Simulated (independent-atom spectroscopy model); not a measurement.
## Fe₄Bi₂O₉: electron backscattering and penetration

Material: Fe₄Bi₂O₉, density 6.364 g/cm³ (from a DFT-relaxed cell). Simulated by single-scattering Monte Carlo in a thick homogeneous target (6000 tracks per energy, so values carry statistical noise): Dirac partial-wave elastic cross sections of free atoms and continuous slowing down by the Joy-Luo formula, without straggling or secondary electrons. Tracks are followed down to 3 % of the beam energy or 100 eV, whichever is larger.

Input settings:

```yaml
task: "sem"
elements: ["Fe", "Bi", "O"]
counts: [4, 2, 9]
density: 6.364   # g/cm^3
beam_energy: [2, 5, 20]   # keV
tilt: 45   # deg
```

Beam tilt 45° from the normal.

| beam (keV) | backscatter coefficient | mean exit energy / beam energy | depth holding 99 % of tracks (nm) | median deposition depth (nm) | radius holding 90 % of exits (nm) |
| --- | --- | --- | --- | --- | --- |
| 2 | 0.40 | 0.71 | 41 | 11 | 23 |
| 5 | 0.42 | 0.73 | 160 | 42 | 87 |
| 20 | 0.46 | 0.77 | 1400 | 390 | 790 |

Run: 0.57 s of CPU time on 1 thread of Intel(R) Xeon(R) Processor @ 2.60GHz (shared host), peak memory 0.87 GiB.
